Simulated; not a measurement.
# NiSe: one candidate structure

Aim: relax NiSe from this start, structure listed in a database for this formula (R3m, No. 160), and see where it ends.

Computed with an electronic-structure code (DFT PBE, scalar-relativistic, plane waves, PAW, unless a step's input says otherwise).

## (1) Starting point

The structure is trigonal, space group R3m (No. 160). Conventional cell: a = 9.946 Å, b = 9.946 Å, c = 3.316 Å, α = 90.00°, β = 90.00°, γ = 120.00°. Ni (site symmetry m) has 5 Se at 2.37 to 2.46 Å and 2 Ni at 2.54 Å as nearest neighbours. Se (site symmetry m) has 5 Ni at 2.37 to 2.46 Å as nearest neighbours.

Coordinates:

```cif
data_structure
_symmetry_space_group_name_H-M 'P 1'
_symmetry_Int_Tables_number 1
_cell_length_a 5.8477
_cell_length_b 5.8477
_cell_length_c 5.8477
_cell_angle_alpha 116.513
_cell_angle_beta 116.513
_cell_angle_gamma 116.513
_cell_volume 94.69
loop_
_atom_site_label
_atom_site_type_symbol
_atom_site_fract_x
_atom_site_fract_y
_atom_site_fract_z
_atom_site_occupancy
Ni1 Ni 0.73745 0.99280 0.99280 1
Ni2 Ni 0.99280 0.99280 0.73745 1
Ni3 Ni 0.99280 0.73745 0.99280 1
Se1 Se 0.61415 0.27541 0.27541 1
Se2 Se 0.27541 0.27541 0.61415 1
Se3 Se 0.27541 0.61415 0.27541 1
```

## (2) A first look at the start

input.yaml reads:

```yaml
crystal:
  lattice:
    - [4.9729293444, 2.8711220957, 1.1053224391]
    - [-4.9729293444, 2.8711220957, 1.1053224391]
    - [0.0, -5.7422441913, 1.1053224391]
  atoms:
    - { symbol: Ni, position: [0.73745072, 0.99279585, 0.99279585], spin: 2.0 }
    - { symbol: Ni, position: [0.99279585, 0.99279585, 0.73745072], spin: 2.0 }
    - { symbol: Ni, position: [0.99279585, 0.73745072, 0.99279585], spin: 2.0 }
    - { symbol: Se, position: [0.61414697, 0.27540631, 0.27540631] }
    - { symbol: Se, position: [0.27540631, 0.27540631, 0.61414697] }
    - { symbol: Se, position: [0.27540631, 0.61414697, 0.27540631] }
basis:
  ecutwfc: 420
kpoints:
  mp_grid: { grid: [6, 6, 6] }
hamiltonian:
  xc: pbe
scf:
  occupations: { method: gaussian, width: 0.1 }
  lower_state_search: "off"
output:
  forces: true
  stress: true
  eigenvalues: true
  populations: true
magnetization:
  spin_polarized: true
```

Run with:

```sh
> dft run input.yaml --threads 4 --pin off --max-ram 8192MiB --backend cpu --events-out ev --progress --plain --runs-dir out
```

The program printed, cut to the lines that bear on the results:

```text
[...]
SCF converged after 15 iterations
Magnetization: 0.0000 μB (51.0000 up, 51.0000 down)
Absolute magnetization: 0.0000 μB (∫|ρ↑−ρ↓|, with the PAW one-centre terms)
Spin contamination: 0.0000 ħ² per cell (⟨S²⟩ above its minimum at these occupations)
Per-site moments (μB) at R_I (Å): [(1.02967910209006e-6, 0.978027525748136), (1.0296791022433664e-6, 0.978027525748136), (1.0296791021338133e-6, 0.978027525748136), (1.447506360113106e-7, 0.978027525748136), (1.4475063583895956e-7, 0.978027525748136), (1.4475063581929198e-7, 0.978027525748136)]
Free energy (F): -33928.073991 eV
[...]
E sigma→0 (E₀):  -33928.064682 eV
Entropy (-TS):   -0.018617 eV (-3.103 meV/atom)
[...]
  atom   4  Se     0.11641584     0.06721272     0.05626274
  atom   5  Se     0.00000000    -0.13442543     0.05626274
  atom   6  Se    -0.11641584     0.06721272     0.05626274
[...]
--- Stress (GPa, compression-positive) ---
        2.586369       0.000000      -0.000000
        0.000000       2.586369       0.000000
       -0.000000       0.000000       3.226993
  P = ⅓ Tr σ = 2.7999 GPa (27.999 kbar)
--- Band table (eV; the first three rows and the last of 64) ---
[...]
--- Löwdin populations: 6 sites ---
  site symbol       q [e]    m [muB]
     0     Ni     17.4731     0.0000
     1     Ni     17.4731     0.0000
     2     Ni     17.4731     0.0000
     3     Se     16.2888     0.0000
     4     Se     16.2888     0.0000
     5     Se     16.2888     0.0000
  spilling = 0.007001 (of n_electrons = 102.000000)
```

It took 39 s on 4 threads of AMD EPYC (Zen 3), shared host; peak memory 0.65 GiB.

Site by site:

| atom | Löwdin electrons |
| --- | --- |
| Ni1 | 17.47 |
| Ni2 | 17.47 |
| Ni3 | 17.47 |
| Se4 | 16.29 |
| Se5 | 16.29 |
| Se6 | 16.29 |

The Löwdin counts miss 0.71 of the 102 electrons, which the atomic orbitals do not span, so they are no charges.

Read-out: pressure 2.8 GPa, largest force 0.17 eV/Å, gap on this mesh none (metal). The gap decides the next run's mesh: 12×12×12 points.

(Part 1 of 3 ends here.)
